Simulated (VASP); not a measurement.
# MoSe2 in VASP: settings compared

One slab, MoSe2, is run at these levels: PBE, PBE+D3(BJ); tasks: relaxation of cell and atoms.

Everything below comes from runs of VASP 6.6.1. Logs are shortened: lines on timing, memory, paths and dates and some standing lists are left out, and cuts for length are marked.

## (1) Starting point

The cell holds a slab with vacuum, 3 atoms: a = 3.320 Å, b = 3.320 Å, c = 21.225 Å, α = 90.00°, β = 90.00°, γ = 120.00°.

## (2) Relaxation of cell and atoms, PBE

The input, INCAR:

```
PREC = Accurate ; ENCUT = 600
EDIFF = 1E-7 ; ISMEAR = 0
SIGMA = 0.03 ; LREAL = False
LASPH = True ; NELM = 80
ALGO = Normal ; ISIF = 3
LWAVE = False ; LCHARG = False
GGA = PE ; IBRION = 2
NSW = 90 ; EDIFFG = -0.005
LATTICE_CONSTRAINTS = .TRUE. .TRUE. .FALSE.
```

The input, KPOINTS:

```
regular mesh
0
Gamma
  12 12 1
```

The input, POSCAR:

```
MoSe2                                   
1.0
    3.3203957830      0.0000000000      0.0000000000
   -1.6601978915      2.8755471011      0.0000000000
    0.0000000000      0.0000000000     21.2250000000
  Se              Mo            
     2     1
Direct
     0.3333333300000021    0.6666666699999979    0.4212970851466932
     0.3333333300000021    0.6666666699999979    0.5787029148533068
     0.6666666699999979    0.3333333300000021    0.5000000000000000
```

Potentials or basis: VASP PAW PBE potentials, release 64 (Se, Mo_sv).

On the command line:

```sh
> cat potpaw_PBE.64/Se/POTCAR potpaw_PBE.64/Mo_sv/POTCAR > POTCAR
> mpirun -np 1 vasp_std > vasp.out
```

OUTCAR:

```text
PREC = Accurate
   ENCUT = 600
   EDIFF = 1E-7
   ISMEAR = 0
   LREAL = False
   LASPH = True
   NELM = 80
   ISIF = 3
   GGA = PE
   IBRION = 2
   NSW = 90
   EDIFFG = -0.005

 ion  position               nearest neighbor table
   1  0.333  0.667  0.421-   3 2.54   3 2.54   3 2.54
   2  0.333  0.667  0.579-   3 2.54   3 2.54   3 2.54
   3  0.667  0.333  0.500-   1 2.54   2 2.54   1 2.54   2 2.54   1 2.54   2 2.54

  LATTYP: Found a hexagonal cell.
 ALAT       =     3.3203957830
 C/A-ratio  =     6.3923102507

  Lattice vectors:

 A1 = (   3.3203957830,   0.0000000000,   0.0000000000)
 A2 = (  -1.6601978915,   2.8755471011,   0.0000000000)
 A3 = (   0.0000000000,   0.0000000000,  21.2250000000)

Analysis of symmetry for initial positions (statically):
=====================================================================
 Subroutine PRICEL returns:
 Original cell was already a primitive cell.

 Routine SETGRP: Setting up the symmetry group for a
 hexagonal supercell.

 Subroutine GETGRP returns: Found 12 space group operations
 (whereof 12 operations were pure point group operations)
 out of a pool of 24 trial point group operations.

The static configuration has the point symmetry D_3h.

Analysis of symmetry for dynamics (positions and initial velocities):
=====================================================================
 Subroutine PRICEL returns:
 Original cell was already a primitive cell.

 Routine SETGRP: Setting up the symmetry group for a
 hexagonal supercell.

 Subroutine GETGRP returns: Found 12 space group operations
 (whereof 12 operations were pure point group operations)
 out of a pool of 24 trial point group operations.

The dynamic configuration has the point symmetry D_3h.

 Subroutine INISYM returns: Found 12 space group operations
 (whereof 12 operations are pure point group operations),
 and found     1 'primitive' translations

----------------------------------------------------------------------------------------

                                     Primitive cell

  volume of cell :     202.6553

  direct lattice vectors                    reciprocal lattice vectors
     3.320395783  0.000000000  0.000000000     0.301168916  0.173879955  0.000000000
    -1.660197891  2.875547101  0.000000000     0.000000000  0.347759910  0.000000000
     0.000000000  0.000000000 21.225000000     0.000000000  0.000000000  0.047114252

  length of vectors
     3.320395783  3.320395785 21.225000000     0.347759910  0.347759910  0.047114252

  position of ions in fractional coordinates (direct lattice)
     0.333333330  0.666666670  0.421297085
     0.333333330  0.666666670  0.578702915
     0.666666670  0.333333330  0.500000000

  ion indices of the primitive-cell ions
   primitive index   ion index
                 1           1
                 2           2
                 3           3

----------------------------------------------------------------------------------------

 KPOINTS: regular mesh

Automatic generation of k-mesh.
 Grid dimensions read from file:
 generate k-points for:   12   12    1

 Generating k-lattice:

  Cartesian coordinates                     Fractional coordinates (reciprocal lattice)
     0.025097410  0.014489996  0.000000000     0.083333333  0.000000000  0.000000000
     0.000000000  0.028979992  0.000000000     0.000000000  0.083333333  0.000000000
     0.000000000  0.000000000  0.047114252     0.000000000  0.000000000  1.000000000

  Length of vectors
     0.028979992  0.028979992  0.047114252

  Shift w.r.t. Gamma in fractional coordinates (k-lattice)
     0.000000000  0.000000000  0.000000000

 Subroutine IBZKPT returns following result:
 ===========================================

 Found     19 irreducible k-points:

 Following reciprocal coordinates:
            Coordinates               Weight
  0.000000  0.000000  0.000000      1.000000
  0.083333 -0.000000  0.000000      6.000000
  0.166667 -0.000000  0.000000      6.000000
  0.250000 -0.000000  0.000000      6.000000
  0.333333 -0.000000  0.000000      6.000000
  0.416667 -0.000000  0.000000      6.000000
[... 11 lines left out ...]
  0.333333  0.250000  0.000000     12.000000
  0.333333  0.333333  0.000000      2.000000
   k-points           NKPTS =     19   k-points in BZ     NKDIM =     19   number of bands    NBANDS=     17
   number of dos      NEDOS =    301   number of ions     NIONS =      3
   total plane-waves  NPLWV = 141120
   dimension x,y,z NGX =    28 NGY =   28 NGZ =  180
   dimension x,y,z NGXF=    56 NGYF=   56 NGZF=  360
   ions per type =               2   1
   NGX,Y,Z   is equivalent  to a cutoff of  14.02, 14.02, 14.10 a.u.
   NGXF,Y,Z  is equivalent  to a cutoff of  28.04, 28.04, 28.20 a.u.
 SYSTEM =  unknown system
   PREC   = accura    normal or accurate (medium, high low for compatibility)
   ISTART =      0    job   : 0-new  1-cont  2-samecut
   ICHARG =      2    charge: 1-file 2-atom 10-const
   ISPIN  =      1    spin polarized calculation?
   LNONCOLLINEAR =      F non collinear calculations
   LSORBIT =      F    spin-orbit coupling
   LASPH  =      T    aspherical Exc in radial PAW
   ENCUT  =  600.0 eV  44.10 Ry    6.64 a.u.   6.63  6.63 42.39*2*pi/ulx,y,z
   NELM   =     80;   NELMIN=  2; NELMDL= -5     # of ELM steps
   EDIFF  = 0.1E-06   stopping-criterion for ELM
   LREAL  =      F    real-space projection
   EDIFFG = -.5E-02   stopping-criterion for IOM
   NSW    =     90    number of steps for IOM
   IBRION =      2    ionic relax: 0-MD 1-quasi-New 2-CG
   NFREE  =      1    steps in history (QN), initial steepest desc. (CG)
   ISIF   =      3    stress and relaxation
   ISYM   =      2    0-nonsym 1-usesym 2-fastsym
   POTIM  = 0.5000    time-step for ionic-motion
   TEBEG  =    0.0;   TEEND  =   0.0 temperature during run
   PSTRESS=    0.0 pullay stress
   NELECT =      26.0000    total number of electrons
   NUPDOWN=      -1.0000    fix difference up-down
   EMIN   =  10.00;   EMAX   =-10.00  energy-range for DOS
   EFERMI =   0.00;   METHOD = LEGACY
   ISMEAR =     0;   SIGMA  =   0.03  broadening in eV -4-tet -1-fermi 0-gaus
   EFERMI_NEDOS =   21; number of points for ismear=-14 and -15
   IALGO  =     38    algorithm
   IMIX   =      4    mixing-type and parameters
     AMIX     =   0.40;   BMIX     =  1.00
     AMIX_MAG =   1.60;   BMIX_MAG =  1.00
  volume/ion in A,a.u.               =      67.55       455.86
  Fermi-wavevector in a.u.,A,eV,Ry     =   0.825683  1.560314  9.275802  0.681752
  Thomas-Fermi vector in A             =   1.937584
   LORBIT       =      0    0 simple, 1 ext, 2 COOP (PROOUT), +10 PAW based schemes
   GGA     = PE    functional components
   LHFCALC =     F    Hartree Fock is set to
   AEXX    =    0.0000 exact exchange contribution
   IVDW    =     0    specifies the selected vdW correction
   LEPSILON=     F    determine dielectric tensor
   LRPA    =     F    only Hartree local field effects (RPA)
 conjugate gradient relaxation of ions
 non-spin polarized calculation
 Gauss-broadening in eV      SIGMA  =   0.03
  energy-cutoff  :      600.00
  volume of cell :      202.66
 maximum number of plane-waves:      6827
 NGX is ok and might be reduce to    28
   NGX = 13   NGY = 13   NGZ = 85

--------------------------------------- Ionic step        1  -------------------------------------------

 number of electron      26.0000001 magnetization

 Free energy of the ion-electron system (eV)
  ---------------------------------------------------
  ext. energy  EPLUGINS =         0.00000000
  ---------------------------------------------------
  free energy    TOTEN  =       -19.98960198 eV

  energy without entropy =      -19.98960198  energy(sigma->0) =      -19.98960198

------------------------ aborting loop because EDIFF is reached ----------------------------------------

  FORCE on cell =-STRESS in cart. coord.  units (eV):
  Direction    XX          YY          ZZ          XY          YZ          ZX
  --------------------------------------------------------------------------------------
  -------------------------------------------------------------------------------------
  Total        0.0189725      0.0189725      0.0006055      0.0000000     -0.0000000      0.0000000
  in kB        0.1499950      0.1499950      0.0047869      0.0000000     -0.0000000      0.0000000
  external PRESSURE =       0.1015923 kB  Pullay stress =       0.0000000 kB

 VOLUME and BASIS-vectors are now :
 -----------------------------------------------------------------------------
  energy-cutoff  :      600.00
  volume of cell :      202.66
      direct lattice vectors                 reciprocal lattice vectors
     3.320395783  0.000000000  0.000000000     0.301168916  0.173879955  0.000000000
    -1.660197891  2.875547101  0.000000000     0.000000000  0.347759910  0.000000000
     0.000000000  0.000000000 21.225000000     0.000000000  0.000000000  0.047114252
[... 38 lines left out ...]
 POSITION                                       TOTAL-FORCE (eV/Angst)
 -----------------------------------------------------------------------------------
     -0.00000      1.91762      8.94176        -0.000000      0.000000      0.004367
     -0.00000      1.91762     12.28324        -0.000000      0.000000     -0.004367
      1.66070      0.95881     10.61250         0.000000      0.000000      0.000000
 -----------------------------------------------------------------------------------
    total drift:                               -0.000021      0.000012      0.000000

  FREE ENERGIE OF THE ION-ELECTRON SYSTEM (eV)
  ---------------------------------------------------
  free  energy   TOTEN  =       -19.9896014776 eV

  energy  without entropy=      -19.9896014776  energy(sigma->0) =      -19.98960148

--------------------------------------- Ionic step        3  -------------------------------------------

 number of electron      26.0000001 magnetization

 Free energy of the ion-electron system (eV)
  ---------------------------------------------------
  ext. energy  EPLUGINS =         0.00000000
  ---------------------------------------------------
  free energy    TOTEN  =       -19.98960518 eV

  energy without entropy =      -19.98960518  energy(sigma->0) =      -19.98960518

 E-fermi :  -1.6931     XC(G=0):  -3.7189

 val. band max:       -1.9223273620   @ k =   0.3333   0.3333   0.0000
 cond. band min:      -0.4738521392   @ k =   0.3333   0.3333   0.0000
 fundamental gap:      1.4484752228
 Fermi energy:        -1.6931272044

 k-point     1 :       0.0000    0.0000    0.0000
  band No.  band energies     occupation
      1     -62.7662      2.00000
      2     -36.9088      2.00000
      3     -36.7494      2.00000
      4     -36.7494      2.00000
      5     -16.0722      2.00000
      6     -15.0772      2.00000
[... 9 lines left out ...]
     16       1.1362      0.00000
     17       1.1362      0.00000
[... 380 lines left out ...]
 POSITION                                       TOTAL-FORCE (eV/Angst)
 -----------------------------------------------------------------------------------
     -0.00000      1.91730      8.94191        -0.000000     -0.000000     -0.000976
     -0.00000      1.91730     12.28309        -0.000000     -0.000000      0.000976
      1.66043      0.95865     10.61250         0.000000      0.000000      0.000000
 -----------------------------------------------------------------------------------
    total drift:                               -0.000021      0.000012      0.000000

  FREE ENERGIE OF THE ION-ELECTRON SYSTEM (eV)
  ---------------------------------------------------
  free  energy   TOTEN  =       -19.9896051841 eV

  energy  without entropy=      -19.9896051841  energy(sigma->0) =      -19.98960518

 reached required accuracy - stopping structural energy minimisation
```

Wall time 4.1 min (1 thread of AMD EPYC 7R13 (Zen 3), shared host); peak memory 0.41 GiB.

What came out:

```yaml
Free_energy: -19.9896 eV
Relaxed_volume: 67.57 Å³/atom
Relaxed_cell: a = 3.321 Å, b = 3.321 Å, c = 21.225 Å, α = 90.00°, β = 90.00°, γ = 120.00°
Space_group_after_relaxing_to_0.05_Å: P-6m2 (No. 187)
Energy_gained_by_relaxing: 0.0 meV/atom
Ionic_steps: 3
Band_gap_on_the_k_mesh: 1.45 eV, direct
```

Final structure:
```
Se Mo
1.0
     3.32086    0.00000    0.00000
    -1.66043    2.87595    0.00000
     0.00000    0.00000   21.22500
Se Mo
2 1
Direct
  0.33333 0.66667 0.42129
  0.33333 0.66667 0.57871
  0.66667 0.33333 0.50000
```

Levels at points of the mesh, in eV from the valence-band top:
```csv
k point,band 9,band 10,band 11,band 12,band 13,band 14,band 15,band 16,band 17
"(0.00, 0.00, 0.00)",-2.12,-1.82,-1.15,-1.15,-0.25,2.82,2.82,3.06,3.06
"(0.50, 0.00, 0.00)",-3.78,-2.74,-1.87,-0.69,-0.67,1.86,2.28,3.51,3.99
```

## (3) Relaxation of cell and atoms, PBE+D3(BJ)

This run uses another cell than the first one, of 66.24 Å³/atom, 0.981 times its volume.

The input, INCAR:

```
SYSTEM = MoSe2
PREC     = Accurate       ! precision mode
ENCUT    = 600            ! plane-wave cutoff, eV
EDIFF    = 1E-6           ! SCF threshold, eV
ISMEAR   = 0              ! smearing method
SIGMA    = 0.03           ! smearing width, eV
LREAL    = .False.        ! projectors in reciprocal space
LASPH    = .True.         ! aspherical terms in the spheres
NELM     = 80             ! most SCF steps
ALGO     = Normal         ! electronic algorithm
ISIF     = 3              ! what is computed and relaxed
LWAVE    = .False.        ! write WAVECAR
LCHARG   = .False.        ! write CHGCAR
GGA      = PE             ! functional
IVDW     = 12             ! dispersion correction
IBRION   = 2              ! ionic algorithm
NSW      = 90             ! ionic steps
EDIFFG   = -0.01          ! ionic threshold
LATTICE_CONSTRAINTS= .TRUE. .TRUE. .FALSE.
KPAR     = 4
```

The input, KPOINTS:

```
Automatic mesh
0
Gamma
  12 12 1
  0 0 0
```

The input, POSCAR:

```
MoSe2
1.0
    3.2880000000      0.0000000000      0.0000000000
   -1.6440000000      2.8474915300      0.0000000000
    0.0000000000      0.0000000000     21.2250000000
Se Mo
2 1
Direct
    0.3333333300      0.6666666700      0.4240282700
    0.3333333300      0.6666666700      0.5759717300
    0.6666666700      0.3333333300      0.5000000000
```

Potentials or basis: VASP PAW PBE potentials, release 64 (Se, Mo_sv).

On the command line:

```sh
> cat potpaw_PBE.64/Se/POTCAR potpaw_PBE.64/Mo_sv/POTCAR > POTCAR
> mpirun -np 4 vasp_std > vasp.out
```

Run time: 92 s. Hardware: 4 MPI ranks of Intel Xeon 6975P-C (Granite Rapids), shared host; peak memory 0.46 GiB.

The run converged. Its results:

* Free energy: -21.0198 eV
* Relaxed volume: 66.09 Å³/atom
* Relaxed cell: a = 3.284 Å, b = 3.284 Å, c = 21.225 Å, α = 90.00°, β = 90.00°, γ = 120.00°
* Space group after relaxing (to 0.05 Å): P-6m2 (No. 187)
* Energy gained by relaxing: 22.8 meV/atom
* Ionic steps: 9
* Largest force after relaxing: 0.005 eV/Å
* Band gap on the k mesh: 1.55 eV, direct
* Dispersion energy per atom: -0.347 eV

Forces on the atoms (eV/Å):
```
Se   0.000  0.000 -0.005
Se   0.000  0.000  0.005
Mo   0.000  0.000  0.000
```

The path:
```tsv
step	energy change (eV)	largest force (eV/Å)	pressure (GPa)	volume (Å³)
1	0.0000	1.1216	1.62	198.72
2	-0.0310	0.2167	-1.16	206.55
3	-0.0500	0.2691	-0.17	203.47
4	-0.0659	0.1039	-0.05	200.03
5	-0.0684	0.0066	0.03	197.96
6	-0.0684	0.0127	0.02	198.09
7	-0.0684	0.0176	0.02	198.19
8	-0.0684	0.0013	-0.03	198.30
9	-0.0684	0.0048	-0.02	198.26
```

Final structure:
```
Se Mo
1.0
     3.28423    0.00000    0.00000
    -1.64212    2.84423    0.00000
     0.00000    0.00000   21.22500
Se Mo
2 1
Cartesian
  0.0000 1.8962 8.9363
  0.0000 1.8962 12.2887
  1.6421 0.9481 10.6125
```

Levels at points of the mesh, in eV from the valence-band top:
```
           k point  band 10  band 11  band 12  band 13  band 14  band 15  band 16  band 17
(0.00, 0.00, 0.00)    -1.94    -1.10    -1.10    -0.36     2.92     2.92     3.15     3.15
(0.50, 0.00, 0.00)    -2.75    -1.96    -0.73    -0.60     1.96     2.36     3.55     4.06
```

## (4) Relaxation of cell and atoms, PBE+D3(BJ)

This run uses another cell than the first one, of 66.09 Å³/atom, 0.978 times its volume.

Changes to INCAR since step 3:

```diff
@@ -3,3 +3,3 @@
 ENCUT    = 600            ! plane-wave cutoff, eV
-EDIFF    = 1E-6           ! SCF threshold, eV
+EDIFF    = 1E-7           ! SCF threshold, eV
 ISMEAR   = 0              ! smearing method
@@ -17,3 +17,3 @@
 NSW      = 90             ! ionic steps
-EDIFFG   = -0.01          ! ionic threshold
+EDIFFG   = -0.005         ! ionic threshold
 LATTICE_CONSTRAINTS= .TRUE. .TRUE. .FALSE.
```

KPOINTS is that of step 3.

The input, POSCAR:

```
MoSe2                                   
1.0
    3.2842319266      0.0000000000      0.0000000000
   -1.6421159633      2.8442282827      0.0000000000
    0.0000000000      0.0000000000     21.2250000000
  Se              Mo            
     2     1
Direct
     0.3333333300000021    0.6666666699999979    0.4210269523171939
     0.3333333300000021    0.6666666699999979    0.5789730476828061
     0.6666666699999979    0.3333333300000021    0.5000000000000000
```

On the command line:

```sh
> cat potpaw_PBE.64/Se/POTCAR potpaw_PBE.64/Mo_sv/POTCAR > POTCAR
> mpirun -np 4 vasp_std > vasp.out
```

It took 60 s on 4 MPI ranks of Intel Xeon 6975P-C (Granite Rapids), shared host; peak memory 0.45 GiB.

It converged, with:

```
Free energy                            : -21.0198 eV
Relaxed volume                         : 66.05 Å³/atom
Relaxed cell                           : a = 3.283 Å, b = 3.283 Å, c = 21.225 Å, α = 90.00°, β = 90.00°, γ = 120.00°
Space group after relaxing (to 0.05 Å) : P-6m2 (No. 187)
Energy gained by relaxing              : 0.0 meV/atom
Ionic steps                            : 7
Band gap on the k mesh                 : 1.55 eV, direct
Dispersion energy per atom             : -0.347 eV
```

Final structure:
```
Se Mo
1.0
     3.28336    0.00000    0.00000
    -1.64168    2.84348    0.00000
     0.00000    0.00000   21.22500
Se Mo
2 1
Direct
  0.33333 0.66667 0.42100
  0.33333 0.66667 0.57900
  0.66667 0.33333 0.50000
```

Levels at points of the mesh, in eV from the valence-band top:
```tsv
k point	band 9	band 10	band 11	band 12	band 13	band 14	band 15	band 16	band 17
(0.00, 0.00, 0.00)	-2.10	-1.94	-1.10	-1.10	-0.36	2.92	2.92	3.15	3.15
(0.50, 0.00, 0.00)	-3.85	-2.75	-1.96	-0.73	-0.60	1.97	2.36	3.55	4.06
```

As with any semilocal functional, this PBE gap is likely too small.
